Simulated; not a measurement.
Crystal: SnS.

```
Sn S
1.0
     0.00000    3.26514    3.26514
     3.26514    0.00000    3.26514
     3.26514    3.26514    0.00000
Sn S
1 1
Direct
  0.00000 0.00000 0.00000
  0.25000 0.25000 0.25000
```

Measurements of this composition are mostly on another form, of space group No. 62.

Base run:

```yaml
Program: an electronic-structure code
Functional: HSE06 form with a typed share of exact exchange
Potentials_or_basis: built-in PAW
Cutoff: "420 eV (not typed: the program's choice for these potentials)"
k_mesh: 4 × 4 × 4
Occupations: fermi-dirac, width 0.05 eV
Spin: no spin polarisation
```

Its results: band gap on the k mesh 0.66 eV, indirect (least direct gap 1.30 eV); pressure -0.8 GPa.

**Question.** The run is repeated on the same cell with these changes: share of exact exchange from 0.3 to 0.25. What comes out?

**Answer.** Band gap on the k mesh 0.58 eV, indirect (least direct gap 1.20 eV); pressure -0.7 GPa.

Caveats: spin-orbit coupling is left out, which moves the levels of the heavy elements; the PAW data sets come from PBE, with cores solved anew for the run's functional, which leaves a small shift of forces and pressure; the thresholds are loose for stress.

A k mesh can miss the band edges.

Run times: two timed runs behind this (inputs of 2 atoms) took 18 s of wall time each, on 2 threads of Intel Xeon Platinum 8259CL (Skylake/Cascade Lake). Launch command: `dft run input.yaml --threads 2 --pin off --max-ram 5632MiB --backend cpu --events-out ev --progress --plain --runs-dir out`. The hosts were shared, and the program was a development build.
